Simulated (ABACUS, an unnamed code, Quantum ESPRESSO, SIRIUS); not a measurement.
**One calculation of LaSb, 4 ways**

```
La Sb
1.0
     0.00000    3.24500    3.24500
     3.24500    0.00000    3.24500
     3.24500    3.24500    0.00000
La Sb
1 1
Cartesian
  0.0000 0.0000 0.0000
  3.2450 3.2450 3.2450
```

Alike in all runs: task single point; functional PBEsol; k mesh 7 × 7 × 7; occupations fermi-dirac, width 0.05 eV; no spin polarisation; no spin-orbit coupling. Pressure is positive in compression and, in plane waves, holds the error of the finite cutoff.

```csv
program and potentials,plane-wave cutoff (eV),notes,pressure (GPa)
"SIRIUS, PseudoDojo 0.4.1 PBEsol standard (scalar relativistic)",1500,-,-0.98
"unnamed code, all-electron LAPW, scalar-relativistic",-,-,-0.92
"Quantum ESPRESSO, GBRV 1.5 PBEsol",612,-,-1.04
"ABACUS, PseudoDojo NC SR 0.4.1 PBEsol standard, plane waves",1510,-,-0.99
```

The pressure spans -1.04 (Quantum ESPRESSO, GBRV 1.5 PBEsol) to -0.92 GPa (unnamed code, all-electron LAPW, scalar-relativistic), with all-electron results at -0.92.

The functional is the same throughout but for its coding, so the spread measures potentials, basis and numerics; runs on potential files found faulty are left out.

The unnamed code was a development build. Quantum ESPRESSO was version 7.5.
